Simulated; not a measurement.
GaI3 (P2_1/c) from a database of computed structures at its r2SCAN+rVV10 geometry, run in a plane-wave code at 2 levels of theory. Calculated for a static, non-magnetic cell.

The r2SCAN input:
```yaml
crystal:
  lattice:
    - [9.5476706527, 0.0, 0.0380246423]
    - [0.0, 6.0018152186, 0.0]
    - [-3.6382852728, 0.0, 11.2124311319]
  atoms:
    - { symbol: Ga, position: [0.8020622705, 0.9983611724, 0.9510540772] }
    - { symbol: Ga, position: [0.1979377295, 0.4983611724, 0.5489459228] }
    - { symbol: Ga, position: [0.1979377295, 0.0016388276, 0.0489459228] }
    - { symbol: Ga, position: [0.8020622705, 0.5016388276, 0.4510540772] }
    - { symbol: I, position: [0.6666505492, 0.2523921839, 0.7865984619] }
    - { symbol: I, position: [0.3333494508, 0.7523921839, 0.7134015381] }
    - { symbol: I, position: [0.3333494508, 0.7476078161, 0.2134015381] }
    - { symbol: I, position: [0.6666505492, 0.2476078161, 0.2865984619] }
    - { symbol: I, position: [0.668279619, 0.7438172173, 0.049738754] }
    - { symbol: I, position: [0.331720381, 0.2438172173, 0.450261246] }
    - { symbol: I, position: [0.331720381, 0.2561827827, 0.950261246] }
    - { symbol: I, position: [0.668279619, 0.7561827827, 0.549738754] }
    - { symbol: I, position: [0.9992882681, 0.2316936331, 0.1198132487] }
    - { symbol: I, position: [0.0007117319, 0.7316936331, 0.3801867513] }
    - { symbol: I, position: [0.0007117319, 0.7683063669, 0.8801867513] }
    - { symbol: I, position: [0.9992882681, 0.2683063669, 0.6198132487] }
kpoints:
  mp_grid: { grid: [4, 4, 2] }
  band_path:
    path:
      - [0.0, 0.0, 0.0]
      - [0.0, 0.5, 0.0]
      - [0.0, 0.5, 0.5]
      - [0.0, 0.0, 0.5]
      - [-0.5, 0.0, 0.5]
      - [-0.5, 0.5, 0.5]
      - [-0.5, 0.5, 0.0]
      - [-0.5, 0.0, 0.0]
    npoints: 1
hamiltonian:
  xc: r2scan
scf:
  occupations: { method: fixed }
  n_extra_bands: 8
output:
  forces: true
  stress: true
  eigenvalues: true
  write_density: true
  write_potential: true
  elf: true
  volumetric_format: npy
```

Main results, then, where recorded, the levels near the gap in eV from the Fermi energy (columns number the bands from 0), one row a point of the path (Γ, Z, D, B, A, E, C₂, Y₂):
```
Crystal: 16 atoms, lattice volume = 643.340 Å³
Symmetry: 4 space group operations
Space group: P21/c (ITA 14)
```
```
Basis set: ecut = 500 eV, 16323 PW (Γ)
k-points: 18 of 32
SCF converged after 8 iterations
Free energy (F): -105506.425304 eV
Fermi energy:    3.768339 eV
--- Forces (eV/Å), atoms counted from 1 ---
  atom   1  Ga    -0.00733      0.00222    -0.00171
  atom   2  Ga      0.00733      0.00222      0.00171
  atom   3  Ga      0.00733    -0.00222      0.00171
  atom   4  Ga    -0.00733    -0.00222    -0.00171
  atom   5  I       0.00597    -0.01652      0.01798
  atom   6  I     -0.00597    -0.01652    -0.01798
  atom   7  I     -0.00597      0.01652    -0.01798
  atom   8  I       0.00597      0.01652      0.01798
  atom   9  I       0.01554      0.01404    -0.01049
  atom  10  I     -0.01554      0.01404      0.01049
  atom  11  I     -0.01554    -0.01404      0.01049
  atom  12  I       0.01554    -0.01404    -0.01049
  atom  13  I       0.00338    -0.01447    -0.01483
  atom  14  I     -0.00338    -0.01447      0.01483
  atom  15  I     -0.00338      0.01447      0.01483
  atom  16  I       0.00338      0.01447    -0.01483
--- Stress (GPa, compression-positive) ---
        0.672614       0.000000      -0.000749
        0.000000       0.679753       0.000000
       -0.000749       0.000000       0.669639
  P = ⅓ Tr σ = 0.6740 GPa (6.740 kbar)
```
```tsv
band_125	band_126	band_127	band_128	band_129	band_130
-0.097	-0.049	0.000	2.469	2.677	3.016
-0.129	-0.063	-0.063	2.578	2.578	3.282
-0.242	-0.217	-0.217	2.698	2.698	3.333
-0.329	-0.151	-0.151	2.648	2.648	3.191
-0.262	-0.123	-0.123	2.506	2.506	3.221
-0.240	-0.145	-0.145	2.699	2.699	3.145
-0.186	-0.036	-0.036	2.736	2.736	3.176
-0.226	-0.224	-0.093	2.466	2.645	3.165
```

The r2SCAN gap is indirect, 2.466 eV (Γ to Y₂), below the direct gap of 2.469 eV at Γ. Least and direct gap differ so little that the kind isn't settled.

Problem. Another run on the same cell gave
```
Basis set: ecut = 420 eV, 12529 PW (Γ)
k-points: 12 of 16
hybrid outer 1: dexx = +6.201e-2 eV, tail = 2.93e-4 eV
hybrid outer 2: dexx = +6.259e-6 eV, tail = 1.73e-7 eV, Δε = 3.47e-3 eV, ΔF = 9.46e-3 eV/Å
hybrid outer 3: dexx = +4.803e-9 eV, tail = 3.52e-9 eV, Δε = 4.22e-5 eV, ΔF = 1.36e-4 eV/Å
hybrid SCF converged: 3 outer / 14 inner (+3 warm-up)
Free energy (F): -105353.224930 eV
Fermi energy:    3.409283 eV
--- Forces (eV/Å), atoms counted from 1 ---
  atom   1  Ga    -0.00645      0.00251    -0.00115
  atom   2  Ga      0.00645      0.00251      0.00115
  atom   3  Ga      0.00645    -0.00251      0.00115
  atom   4  Ga    -0.00645    -0.00251    -0.00115
  atom   5  I       0.02929    -0.04825      0.05649
  atom   6  I     -0.02929    -0.04825    -0.05649
  atom   7  I     -0.02929      0.04825    -0.05649
  atom   8  I       0.02929      0.04825      0.05649
  atom   9  I       0.05594      0.04364    -0.02678
  atom  10  I     -0.05594      0.04364      0.02678
  atom  11  I     -0.05594    -0.04364      0.02678
  atom  12  I       0.05594    -0.04364    -0.02678
  atom  13  I       0.02510    -0.07955    -0.07997
  atom  14  I     -0.02510    -0.07955      0.07997
  atom  15  I     -0.02510      0.07955      0.07997
  atom  16  I       0.02510      0.07955    -0.07997
--- Stress (GPa, compression-positive) ---
        0.818593       0.000000       0.006676
        0.000000       0.828474       0.000000
        0.006676       0.000000       0.818106
  P = ⅓ Tr σ = 0.8217 GPa (8.217 kbar)
```
```tsv
band_125	band_126	band_127	band_128	band_129	band_130
-0.087	-0.042	0.000	3.096	3.327	3.587
-0.150	-0.079	-0.079	3.202	3.202	3.922
-0.269	-0.245	-0.245	3.330	3.330	3.979
-0.341	-0.155	-0.155	3.291	3.291	3.816
-0.271	-0.130	-0.130	3.137	3.137	3.860
-0.263	-0.167	-0.167	3.327	3.327	3.779
-0.204	-0.054	-0.054	3.367	3.367	3.816
-0.243	-0.242	-0.105	3.099	3.287	3.804
```
Which level of theory and mesh gave it?

Solution. It is HSE06, judged by the exchange loop and the size of the gap (a near hybrid could fit too), on 2×4×2; the blocks that differ from the first input, but for the band path:
```yaml
kpoints:
  mp_grid: { grid: [2, 4, 2] }
hamiltonian:
  xc: hse06
```
The HSE06 gap is direct at Γ: 3.10 eV. With the atoms held, the mean pressure is +0.8 GPa (compression positive). (The program warns that its thresholds are loose for a hybrid's stress.)

The hybrids run on coarser meshes, which limits their stresses and small splittings of levels.

Totals of different functionals can't be compared.

No spin-orbit coupling is included; it can move band edges with weight on the heavy atoms by tenths of an eV.

The meshes of the hybrids are coarse, so their gaps aren't converged to the digits shown.

Cost: 5 timed runs behind this (inputs of 16 atoms) took 9.7 s to 5.4 min of wall time each (median 72 s), on one NVIDIA H100 GPU, with 2 threads of AMD EPYC 7R13 (Zen 3). For example: r2SCAN single point, 9.7 s; r2SCAN+rVV10 relaxation, 2.5 min; HSE06 single point, 5.4 min. Each time covers all that its run computed. The hosts were shared, so the times are rough. The program was a development build.
